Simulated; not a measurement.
**LiMgVO₄: field gradients at two levels of theory**

Cell: a computed structure from the Materials Project (it need not be an observed phase) whose atoms were relaxed with PBE, the cell held.

Space group Cmcm (No. 63); a = 5.7139, b = 8.7143, c = 6.3233 Å.

```csv
site,Wyckoff,site symmetry,x,y,z
Li,4c,m2m,0.5000,0.6620,0.7500
Mg,4b,2/m..,0.5000,0.0000,0.5000
V,4c,m2m,0.5000,0.3542,0.7500
O7,8f,m..,0.5000,0.2415,0.9681
O8,8g,..m,0.7559,0.0219,0.2500
```

One atom of each set is listed; the run and its k-mesh use a cell of 14 atoms with edges of 5.21, 5.21, 6.32 Å.

First run. Computed with an electronic-structure code: DFT, PBE, plane waves and PAW, scalar-relativistic, 420 eV cutoff, Γ-centred 5×5×4 k-points, Fermi–Dirac smearing 0.02 eV.

| site | V_zz (10²¹ V/m²) | η |
| --- | --- | --- |
| Li | -0.16 | 0.20 |
| Mg | -0.40 | 0.50 |
| V | 1.19 | 0.11 |
| O7 | 1.56 | 0.19 |
| O8 | 2.43 | 0.35 |

Second run. The same atoms and settings, except that the functional is r2SCAN and the cutoff is 500 eV.

Q: What does the second run give?

A: 

```
site   V_zz     η  change of V_zz
  Li  -0.16  0.14            0.00
  Mg  -0.42  0.41           -0.02
   V   1.20  0.13           +0.01
  O7   1.90  0.17           +0.34
  O8   2.66  0.31           +0.23
```

The largest change of V_zz is on O7, from 1.56 to 1.90. In per cent, |V_zz| changes by +1 on V, +9 to +22 on O (all sites that start above 0.5).

With these PAW files V_zz is typically within 2 to 3 % of all-electron values, but misses above 10 % occur on Li.
For the second run: At this cell the r2SCAN pressure is -6 GPa, so with r2SCAN the cell would shrink if it were relaxed. The entry's cell may itself be off. The largest force is 0.4 eV/Å, so the atoms aren't at the calculated equilibrium and relaxing them would move these values.

Of two timed runs behind this (inputs of 14 atoms), the shorter needed 51 s of wall time and the longer 52 s, on one thread of Arm Neoverse V1. Launch command: `dft run input.yaml --threads 1 --pin off --max-ram 2560MiB --backend cpu --events-out ev --progress --plain --runs-dir out`. The hosts were shared, so the times are rough. The program was a development build.
